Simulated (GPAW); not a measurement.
Runs of GPAW 26.7.0 on FeO (Wuestite). Symmetry: Fm-3m, No. 225, cubic system. The conventional cell has a = 4.311 Å, b = 4.311 Å, c = 4.311 Å, α = 90.00°, β = 90.00°, γ = 90.00°. Around Fe (site symmetry m-3m) lie 6 O at 2.16 Å. O (site symmetry m-3m) is surrounded by 6 Fe at 2.16 Å. 

```tsv
task	level	potentials or basis	fixed moment (μB)	cell	k mesh	optimizer	fmax	max steps	convergence	gap on the mesh (eV)	pressure (GPa)	moment (μB)	relaxed volume (Å³/atom)
single point	PBE	GPAW PAW data sets (gpaw-data 1.2.1), pw	3.0	as given	11 × 11 × 11	-	-	-	-	-	-10.1	3.00	-
relaxation of cell and atoms	r2SCAN	GPAW PAW data sets (gpaw-data 1.2.1), pw	-	relaxed	8 × 8 × 8	BFGS	0.02 eV/Å	60	density=1e-05 forces=0.0001	none	0.1	4.00	9.78
single point	PBE	GPAW PAW data sets (gpaw-data 1.2.1), pw	3.75	as given	11 × 11 × 11	-	-	-	-	-	(b)	3.75	-
single point	PBE	GPAW PAW data sets (gpaw-data 1.2.1), pw	0.75	as given	11 × 11 × 11	-	-	-	-	-	-20.9	0.75	-
single point	PBE	GPAW PAW data sets (gpaw-data 1.2.1), pw	-	as given	11 × 11 × 11	-	-	-	-	none	(a)	4.00	-
relaxation of cell and atoms	revPBE	the program's PAW data sets (release 1.2.1) made for this functional, pw	-	relaxed	8 × 8 × 8	BFGS	0.02 eV/Å	60	density=1e-05 forces=0.0001	none	0.1	4.00	(c)
single point	PBE	GPAW PAW data sets (gpaw-data 1.2.1), pw	2.25	as given	11 × 11 × 11	-	-	-	-	-	-16.1	2.25	-
single point	PBE	GPAW PAW data sets (gpaw-data 1.2.1), pw	1.5	as given	11 × 11 × 11	-	-	-	-	-	-21.1	1.50	-
```

Alike in all rows: spin collinear, ferromagnetic start; cutoff (eV) 800; smearing fermi-dirac 0.05 eV.

Problem. Estimate the missing entries.

Solution. (a) 0.8; (b) -2.3; (c) 10.29.

Caveats: a cell with one magnetic atom can't hold antiferromagnetic order, which such compounds often take; the total moment is fixed, so each spin has its own Fermi level (some runs); semilocal functionals often make such compounds metallic where correlation or magnetic order opens a gap, which also shifts bond lengths (some runs); each step starts from the last one's moments, so a moment once lost doesn't come back (some runs); the real-space grid changes only in steps as the cell moves (some runs); the PAW data sets were made with another functional, which shifts forces and pressure a little (some runs).

A gap of «none» marks a metal or a gap under the smearing width.

Wall times with 2 atoms in the input: PBE single point (6 runs), 34 to 60 s each; revPBE cell relaxation, 60 s; r2SCAN cell relaxation, 3.3 min. They ran on one thread of Arm Neoverse V1. Each time covers all that its run computed. The hosts were shared with other jobs, which can slow a run.
